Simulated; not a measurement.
# Calculated ¹⁰⁵Pd nuclear quadrupole resonance for SrPd3O4

Cell: a computed structure from the Materials Project (it need not be an observed phase), taken as it stands.

Space group Pm-3n (No. 223); a = 5.8497 Å.

| site | Wyckoff | site symmetry | x | y | z |
| --- | --- | --- | --- | --- | --- |
| Sr | 2a | m-3. | 0.5000 | 0.5000 | 0.5000 |
| Pd | 6c | -4m.2 | 0.7500 | 0.0000 | 0.5000 |
| O | 8e | .32 | 0.7500 | 0.2500 | 0.2500 |

One atom of each set is listed.

Computed with an electronic-structure code: DFT, r2SCAN, plane waves and PAW, scalar-relativistic, 500 eV cutoff, Γ-centred 6×6×6 k-points, Fermi–Dirac smearing 0.05 eV.

¹⁰⁵Pd: I = 5/2, Q = 660.0 mb (year-2017 value). Static lattice, zero field.

(1) The simulated lines lie at 23.2, 46.5 MHz. What are |C_Q|, η and |V_zz| at Pd?

Answers

(1) For I = 5/2 and η = 0 the lines are 3|C_Q|/20 and twice that; η pulls their ratio below 2. Here |C_Q| = 155 MHz, η = 0.00 and |V_zz| = 9.70 × 10²¹ V/m². The calculation gives V_zz negative; the lines don't show the sign. The site has 4 O at 2.07 Å.

An axis of threefold or higher order runs through Pd, so V_zz lies along it and η is zero.

With no gap above 0.1 eV, as in a metal, the gradients can converge slowly in k. Without spin–orbit coupling (the program notes it for Pd) the gradients can shift by some per cent, and by up to a factor of two, as the program warns. With these PAW files V_zz is typically within 2 to 3 % of all-electron values, but misses above 10 % occur on Pd. Semilocal functionals make gaps too small and can close them, so the real compound need not be a metal.

The run took 39 s of wall time (35 s of CPU time) and 1.1 GiB at its peak, on 1 thread of Intel Xeon 6975P-C (Granite Rapids) (x86_64; 16 cores open to the job, memory cap 2.5 GiB, no GPU), a shared host with a load of 0.3 a core.
